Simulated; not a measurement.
# Compressing TiTeS: a fit and a missing row

TiTeS, P3m1, a = 3.515 Å, c = 6.107 Å. The structure is a Materials Project entry; whether it is the stable form wasn't checked. The program: PBE+D3(BJ), PAW, 420 eV, Γ-centred 15×15×8 mesh on 3 atoms, Gaussian smearing 0.10 eV; no spin polarisation. Shape and atoms are relaxed at each volume; pressure is positive in compression.

| V (Å³/atom) | P (GPa) |
| --- | --- |
| 19.821 | ? |
| 20.475 | 2.82 |
| 21.128 | 1.24 |
| 21.781 | 0.00 |
| 22.435 | -0.93 |
| 23.088 | -1.59 |

Q: Take V0 = 21.781 Å³/atom, fit the third-order Birch–Murnaghan form to the other rows, and predict the missing pressure.

A: With the Eulerian strain f = ½[(V0/V)^(2/3) − 1] and y = P/[3f(1 + 2f)^(5/2)], the form is the line y = B0 + 1.5 B0 (B0′ − 4) f. Rows (f, y): 0.02104, 40.3; 0.01025, 38.3; -0.00976, 33.4; -0.01905, 30.7. Means f = 0.0006200, y = 35.675; Σ(Δf)² = 0.001004, ΣΔfΔy = 0.2412; the slope is their ratio. y = 35.53 + 240.1 f GPa, so B0 = 35.5 GPa and B0′ = 4 + 2 × (240.1)/(3 × 35.53) = 8.51. At V = 19.821, f = 0.03244, y = 43.32 and P = 4.93 GPa. The run gave 4.79 GPa, so the fit is 0.14 GPa too high, 2.2 % of the span of the series, against an rms of 0.01 GPa on the fitted rows. The row lies outside the fitted range. The points of y bend away from a line: a fourth-order term fitted to them gives P = 4.78 GPa at this row's volume (the line 4.93, the run 4.79). A B0′ outside 2 to 8 is unusual except in layered or molecular crystals, and here it hangs on few rows.

Cost: 6 runs of about 15 core-minutes in all, on Intel Xeon Platinum 8488C (Sapphire Rapids) (shared hosts).